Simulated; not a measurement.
## CsHgCl3: the change of energy above lowest point with volume scale

Results calculated with an electronic-structure code, not measured. Free energy against uniform scaling of the volume at fixed shape and fractions; periodic cell, basis, potentials, k mesh and filling as listed.

The cell before it is scaled or strained (space group R3m, No. 160):
```
cell vectors (Å)
   3.8131     2.2015     3.1267
  -3.8131     2.2015     3.1267
   0.0000    -4.4030     3.1267
atoms (fractions of the cell vectors)
Cs  0.00885  0.00885  0.00885
Hg  0.51824  0.51824  0.51824
Cl  0.51680  0.51680  0.01731
Cl  0.51680  0.01731  0.51680
Cl  0.01731  0.51680  0.51680
```

Settings of every row: functional PBEsol; dispersion none; potentials PAW; wave cutoff 500 eV; density cutoff 2000 eV; k mesh 4x4x4; k shift 0x0x0; occupations fermi dirac; smearing width 0.05 eV; spin none.

Limits: coarse k mesh, up to 40 meV an atom off; minimum outside the range; no spin-orbit coupling, which can matter with elements this heavy; the cell comes from a prototype or a list of computed structures and needn't be the stable phase.

| row | volume scale | V (Å³/atom) | energy above lowest point (meV/atom) |
| --- | --- | --- | --- |
| 1 | 0.94 | 29.607 | 0 |
| 2 | 0.96 | 30.237 | 2.9 |
| 3 | 0.98 | 30.867 | ? |
| 4 | 1 | 31.497 | 15.4 |
| 5 | 1.02 | 32.127 | 24.5 |
| 6 | 1.04 | 32.757 | 35.1 |
| 7 | 1.06 | 33.386 | 47.1 |

Question: what energy above lowest point should row 3 give?

Worked fit of energy above lowest point. Take u = (V_r/V)^(2/3) − 1 with V_r = 31.812 Å³ an atom, which is twice the finite (Eulerian) strain; such expansions in the strain, on which the Birch-Murnaghan equation of state is built, carry the rest volume and the bulk modulus. The shown rows have u = 0.04905, 0.03443, 0.00666, -0.00655, -0.01933, -0.03168. Least squares give energy above lowest point = 19.74 − 687.5 × u + 5659 × u² + 3171 × u³ meV/atom; a parabola predicts inner rows, each left out in turn, worse (root mean square 0.069 against 0.025 meV/atom). All shown rows lie on it to the printed digit. The withheld row has u = 0.02031, so the fit gives 19.74 − 687.5 × (0.02031) + 5659 × (0.02031)² + 3171 × (0.02031)³ = 8.1 meV/atom.

The calculation gave 8.1 meV/atom. The fit meets it to the printed digit.

Timing: 6 timed runs behind this (inputs of 5 atoms) needed 4.7 to 5.3 s of wall time each (median 5.2 s), on one thread of Arm Neoverse V1. The hosts were shared with other jobs. The program was a development build.
